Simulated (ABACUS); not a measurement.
## RbH under changes of volume

One of the cells (27.503 Å³/atom); the others are scaled copies at fixed shape and fractional positions:

```
Rb H
1.0
     0.00000    3.01850    3.01850
     3.01850    0.00000    3.01850
     3.01850    3.01850    0.00000
Rb H
1 1
Direct
  0.00000 0.00000 0.00000
  0.50000 0.50000 0.50000
```

| Property | Result |
| --- | --- |
| Program | ABACUS 3.10.1 |
| Functional | PBE |
| Potentials or basis | PseudoDojo NC SR 0.4.1 PBE standard |
| Cutoff | 993 eV |
| Density cutoff | 3973 eV |
| Basis | plane waves |
| k mesh | 8 × 8 × 8 |
| Occupations | fermi-dirac, width 0.05 eV |
| Spin | no spin polarisation |

| volume (Å³/atom) | energy over the lowest point (meV/atom) | pressure (GPa) | gap on the mesh (eV) |
| --- | --- | --- | --- |
| 25.852 | 4.77 | 0.9 | 2.89 |
| 26.402 | 2.24 | 0.6 | 2.90 |
| 26.953 | 0.68 | 0.3 | 2.91 |
| 27.503 | 0.00 | 0.1 | 2.92 |
| 28.053 | 0.13 | -0.2 | 2.92 |
| 28.603 | ? | ? | ? |
| 29.153 | 2.50 | -0.5 | 2.93 |

Problem. What does the run at 28.603 Å³/atom give?

Solution. Energy over the lowest point 0.99 meV/atom; pressure -0.4 GPa; gap on the mesh 2.93 eV.

Worked out: A Birch-Murnaghan fit of order 3 (a polynomial in V^(-2/3)) to the other rows has its minimum at 27.69 Å³/atom with B0 = V·E''(V) = 11.4 GPa and B' = 3.8. It gives 0.98 meV/atom at 28.603 Å³/atom, against the run's 0.99, and -dE/dV = -0.3 GPa, against -0.4. 

Energies are extrapolated to zero smearing.

A mesh can miss the band edges. Spin-orbit coupling on Rb is left out.

Timing: 7 timed runs behind this (PBE equation of state; inputs of 2 atoms) needed 2.9 to 3.1 s of wall time each (median 3 s), on 4 MPI ranks of AMD EPYC 9R45 (Zen 5). Launch command: `OMP_NUM_THREADS=1 mpirun -np 4 abacus > log`. The hosts were shared, so the times are rough.
